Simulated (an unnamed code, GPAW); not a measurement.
# BaO with GLLB-SC from a Python script

These are simulated results from GPAW 26.7.0, not measurements. The cell began as a database structure and was relaxed with r2SCAN in plane waves (unnamed code). All runs are without spin polarisation.

Space group P6_3/mmc (No. 194), hexagonal; a = 3.787 Å, c = 6.617 Å in the conventional setting, 20.54 Å³ an atom. Around Ba lie 6 O at 2.74 Å; around O lie 6 Ba at 2.74 Å.

GLLB-SC is a model potential. Its fundamental gap is the Kohn-Sham gap plus a derivative discontinuity, which the script evaluates at the band edges among the listed k points. Its total energy isn't variational and serves nothing here.

run.py reads:

```python
import json
from ase import Atoms
from gpaw import GPAW, PW, FermiDirac

atoms = Atoms(['Ba', 'Ba', 'O', 'O'],
              cell=[[3.786757, 0.0, 0.0], [-1.893378, 3.279428, -0.0], [0.0, -0.0, 6.616731]],
              scaled_positions=[[0.333333, 0.666667, 0.25], [0.666667, 0.333333, 0.75], [-0.0, -0.0, 0.5], [-0.0, -0.0, -0.0]],
              pbc=True)
calc = GPAW(mode=PW(400), xc='GLLBSC', kpts={'size': (6, 6, 4), 'gamma': True},
            occupations=FermiDirac(0.02), maxiter=100, legacy_gpaw=True, txt='gpaw.txt')
atoms.calc = calc
res = {'energy': atoms.get_potential_energy(force_consistent=True)}
res['electrons'] = calc.get_number_of_electrons()
res['k'] = calc.get_ibz_k_points().tolist()
res['levels'] = [calc.get_eigenvalues(kpt=i).tolist() for i in range(len(res['k']))]
points = [[0.0, 0.0, 0.0], [0.5, 0.0, 0.0], [0.333333, 0.333333, 0.0], [0.0, 0.0, 0.5], [0.5, 0.0, 0.5], [0.333333, 0.333333, 0.5], [0.0, 0.5, 0.0]]
bands = calc.fixed_density(kpts=points, symmetry='off', nbands=round(res['electrons']) // 2 + 6, convergence={'bands': -2}, txt='bands.txt')
res['points'] = [bands.get_eigenvalues(kpt=i).tolist() for i in range(len(points))]
homo, lumo = bands.get_homo_lumo()
potential = calc.hamiltonian.xc.response.calculate_discontinuity_potential(homo, lumo)
res['discontinuity'] = bands.hamiltonian.xc.response.calculate_discontinuity(potential)
json.dump(res, open('results.json', 'w'))
print('free energy (eV):', round(res['energy'], 5))
```

Command: `python run.py`.

The log gpaw.txt, trimmed of paths, versions and times, then the last line on the terminal. An iter line gives the energy in eV and the logarithms of the changes of orbitals (plane waves alone) and density (c: converged):

```
___ ___ ___ _ _ _
 |   |   |_  | | | |

 | | | | | . | | | |

 |__ |  _|___|_____|  26.7.0
 |___|_|

Input parameters:
  kpts: {gamma: True,
         size: (6, 6, 4)}
  maxiter: 100
  mode: {ecut: 400.0,
         name: pw}
  occupations: {fixmagmom: False,
                name: fermi-dirac,
                width: 0.02}
  xc: GLLBSC

System changes: positions, numbers, cell, pbc, initial_charges, initial_magmoms

Initialize ...

species:
  Ba:
    name:    Barium
    Z:       56.0
    valence: 10
    core:    46
    charge:  0.0  # [|e|]
    compensation charges:
      type: gauss
      rc: 0.37  # [Å]
      lmax: 2
    cutoffs:
      filter: 2.06  # [Å]
      core: 2.33  # [Å]
    projectors
    | kind |    occ | energy [eV] | rcut [Å] |

    |------|--------|-------------|----------|

    |   5s |  2.000 |     -33.195 |    1.164 |

    |   6s |  2.000 |      -4.543 |    1.164 |

    |   5p |  6.000 |     -18.426 |    1.164 |

    |    p |        |       0.000 |    1.164 |

    |    d |        |       0.000 |    1.164 |

    |    d |        |      27.211 |    1.164 |

    Using partial waves for Ba as LCAO basis

  O:
    name:    Oxygen
    Z:       8.0
    valence: 6
    core:    2
    charge:  0.0  # [|e|]
    compensation charges:
      type: gauss
      rc: 0.21  # [Å]
      lmax: 2
    cutoffs:
      filter: 1.17  # [Å]
      core: 0.83  # [Å]
    projectors
    | kind |    occ | energy [eV] | rcut [Å] |

    |------|--------|-------------|----------|

    |   2s |  2.000 |     -28.986 |    0.688 |

    |   2p |  4.000 |     -13.358 |    0.598 |

    |    s |        |      -1.774 |    0.688 |

    |    p |        |      13.853 |    0.598 |

    |    d |        |       0.000 |    0.619 |

    Using partial waves for O as LCAO basis

Reference energy: -446448.688171  # eV

Spin-paired calculation

Convergence criteria:
 Maximum [total energy] change in last 3 cyles: 0.0005 eV / valence electron
 Maximum integral of absolute [dens]ity change: 0.0001 electrons / valence electron
 Maximum integral of absolute [eigenst]ate change: 4e-08 eV^2 / valence electron
 Maximum number of scf [iter]ations: 100
 (Square brackets indicate name in SCF output, whereas a 'c' in
 the SCF output indicates the quantity has converged.)

Symmetries present (total): 2

  ( 1  0  0)  (-1  0  0)
  ( 0  1  0)  ( 0 -1  0)
  ( 0  0  1)  ( 0  0 -1)

144 k-points: 6 x 6 x 4 Monkhorst-Pack grid + [1/12,1/12,1/8]
76 k-points in the irreducible part of the Brillouin zone
       k-points in crystal coordinates                weights
   0:     0.00000000    0.00000000    0.00000000          1/144
   1:     0.00000000    0.00000000    0.25000000          2/144
   2:     0.00000000    0.00000000    0.50000000          1/144
   3:     0.00000000    0.16666667   -0.25000000          2/144
   4:     0.00000000    0.16666667    0.00000000          2/144
   5:     0.00000000    0.16666667    0.25000000          2/144
   6:     0.00000000    0.16666667    0.50000000          2/144
   7:     0.00000000    0.33333333   -0.25000000          2/144
   8:     0.00000000    0.33333333    0.00000000          2/144
   9:     0.00000000    0.33333333    0.25000000          2/144
          ...
  75:     0.50000000    0.50000000    0.50000000          1/144

Wave functions: Plane wave expansion
  Cutoff energy: 400.000 eV
  Number of coefficients (min, max): 1485, 1518
  Pulay-stress correction: 0.000000 eV/Ang^3 (de/decut=0.000000)
  Using FFTW library
  ScaLapack parameters: grid=1x1, blocksize=None
  Wavefunction extrapolation:
    Improved wavefunction reuse through dual PAW basis

Occupation numbers: Fermi-Dirac:
  width: 0.0200  # eV

Eigensolver
   Davidson(niter=2)

Densities:
  Coarse grid: 18*18*32 grid
  Fine grid: 36*36*64 grid
  Total Charge: 0.000000

Density mixing:
  Method: separate
  Backend: msr1
  Linear mixing parameter: 0.05
  old densities: 10
  Width of damping distribution: 1.1
  Damping of long wavelength oscillations: 20

Hamiltonian:
  XC and Coulomb potentials evaluated on a 36*36*64 grid
  Using the GLLBSC Exchange-Correlation functional
  External potential:
    NoExternalPotential

XC parameters: GLLBSC functional being used consists of
  -----------------------------------------------------------------------
  | Weight | Module     | Description                                   |

  -----------------------------------------------------------------------
  |  1.000 | SCREENING  | GGA_X_PBE_SOL with 2 nearest neighbor stencil |

  |  1.000 | RESPONSE   | eps=0.0500 eV                                 |

  |  1.000 | XC         | GGA_C_PBE_SOL with 2 nearest neighbor stencil |

  -----------------------------------------------------------------------

Total number of cores used: 1

Number of atoms: 4
Number of atomic orbitals: 18
Number of bands in calculation: 18
Number of valence electrons: 32
Bands to converge: occupied

... initialized

Initializing position-dependent things.

Density initialized from atomic densities
Creating initial wave functions:
  18 bands from LCAO basis set
Positions:
   0 Ba    -0.000002    2.186286    1.654183    ( 0.0000,  0.0000,  0.0000)
   1 Ba     1.893381    1.093142    4.962548    ( 0.0000,  0.0000,  0.0000)
   2 O      0.000000    0.000000    3.308365    ( 0.0000,  0.0000,  0.0000)
   3 O      0.000000    0.000000    0.000000    ( 0.0000,  0.0000,  0.0000)

Unit cell:
           periodic     x           y           z      points  spacing
  1. axis:    yes    3.786757    0.000000    0.000000    18     0.1822
  2. axis:    yes   -1.893378    3.279428   -0.000000    18     0.1822
  3. axis:    yes    0.000000   -0.000000    6.616731    32     0.2068

  Lengths:   3.786757   3.786757   6.616731
  Angles:   90.000000  90.000000 119.999992

Effective grid spacing dv^(1/3) = 0.1994

iter:   1   -33.156011
iter:   2   -27.400763   -0.65  -0.83
iter:   3   -22.098587   -0.62  -0.89
iter:   4   -21.044186   -0.78  -1.18
iter:   5   -22.098565   -1.27  -1.32
iter:   6   -20.583166   -1.40  -1.49
iter:   7   -20.471010   -1.99  -2.21
iter:   8   -20.697373   -3.01  -2.05
iter:   9   -20.654961   -4.18  -2.90
iter:  10   -20.646087   -4.47  -3.19
iter:  11   -20.655259c  -5.78  -3.42
iter:  12   -20.660107c  -6.01  -3.79
iter:  13   -20.658922c  -7.22  -4.14c
iter:  14   -20.655923c  -6.46  -4.26c
iter:  15   -20.657419c  -7.28  -4.30c
iter:  16   -20.657889c  -7.70c -4.80c

Converged after 16 iterations.

Energy contributions relative to reference atoms: (reference = -446448.688171)

Kinetic:         +1.921175
Potential:      +11.608129
External:        +0.000000
XC:             -33.191017
Entropy (-ST):   -0.000000
Local:           -0.996177
SIC:             +0.000000
--------------------------
Free energy:    -20.657889
Extrapolated:   -20.657889

GLLBSC response reference energy: 5.66652 eV (from HOMO)

Showing only first 2 kpts
 Kpt  Band  Eigenvalues  Occupancy
  0    14      4.80622    2.00000
  0    15      5.64941    2.00000
  0    16     10.40975    0.00000
  0    17     11.00611    0.00000

  1    14      4.77630    2.00000
  1    15      5.33351    2.00000
  1    16     10.86800    0.00000
  1    17     11.07715    0.00000

Fermi level: 8.74765

Gap: 3.904 eV
Transition (v -> c):
  (s=0, k=73, n=15, [0.50, 0.50, 0.00]) -> (s=0, k=62, n=16, [0.50, 0.00, 0.00])
Direct/indirect transitions are different
Direct gap: 3.904 eV
Transition at: (s=0, k=62, n=15, [0.50, 0.00, 0.00])

free energy (eV): -20.65789
```

The gap in the log is over the mesh alone; results.json adds the listed points. GLLB-SC gives a gap of 5.35 eV (3.904 eV Kohn-Sham over the listed points plus 1.447 eV discontinuity). On the same cell, plane-wave PBE (unnamed code, 12×12×4 k points and the special points) gives a gap of 2.53 eV and r2SCAN a gap of 2.90 eV; on shared hosts these took about 5.4 and 13 core-seconds on the 4-atom cell. Spin-orbit coupling, left out in all these runs, can cut or reorder the gap by tenths of an eV, up to about 1 eV with Pb or Bi.

The runs are scalar-relativistic, without spin-orbit coupling.
